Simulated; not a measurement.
## Sensitivity of the gradients in Hg3AsS4Cl to the input

Cell: a measured structure from the Crystallography Open Database (COD), ions relaxed with PBE at fixed cell.

Space group P6_3mc (No. 186); a = 7.4310, c = 9.0030 Å, γ = 120.00°.

| site | Wyckoff | site symmetry | x | y | z |
| --- | --- | --- | --- | --- | --- |
| Hg | 6c | .m. | 0.4964 | 0.9929 | 0.2451 |
| As | 2a | 3m. | 0.0000 | 0.0000 | 0.2255 |
| S9 | 6c | .m. | 0.2971 | 0.1485 | 0.3658 |
| S15 | 2b | 3m. | 0.3333 | 0.6667 | 0.1013 |
| Cl | 2b | 3m. | 0.6667 | 0.3333 | 0.0280 |

One atom of each set is listed.

Reference run. All values are calculated (DFT, PBE, plane waves and PAW, scalar-relativistic, 420 eV cutoff, Γ-centred 5×5×3 k-points, Fermi–Dirac smearing 0.02 eV), not measured.

**Question.** The input is changed as follows: `total_charge`: not typed → -1. What happens to V_zz (10²¹ V/m²) and η?

**Answer.** 

| site | V_zz reference | η reference | V_zz changed | η changed |
| --- | --- | --- | --- | --- |
| Hg | 36.0 | 0.34 | 36.6 | 0.36 |
| As | -15.08 | 0.00 | -14.69 | 0.00 |
| S9 | 9.37 | 0.61 | 9.69 | 0.68 |
| S15 | -3.44 | 0.00 | -4.72 | 0.00 |
| Cl | 1.20 | 0.00 | 1.05 | 0.00 |

The largest change of V_zz is on S15, from -3.44 to -4.72. In per cent, |V_zz| changes by +2 on Hg, -3 on As, +3 to +37 on S (all sites that start above 2). The changed cell holds a charge of -1 on a uniform background, so it isn't the neutral crystal. It has an odd number of electrons and no spin polarisation, so the extra carrier is shared by both spins and spread out, where a real one carries spin and can localise. At these positions, which the reference run relaxed to, the changed run has forces up to 0.3 eV/Å, so its atoms aren't at their own equilibrium. The gap no longer holds the Fermi energy in the changed run, so its gradients also hang on the k-mesh and the smearing.

On the reference run: Spin–orbit coupling is left out, which by the program's warning shifts gradients at and beside heavy atoms such as Hg by some per cent, and by up to a factor of two.

Cost: of two timed runs behind this (inputs of 18 atoms), the shorter took 1.7 min of wall time and the longer 3.3 min, on one thread of Arm Neoverse V1. Launch command: `dft run input.yaml --threads 1 --pin off --max-ram 3072MiB --backend cpu --events-out ev --progress --plain --runs-dir out`. The hosts were shared, and the program was a development build.
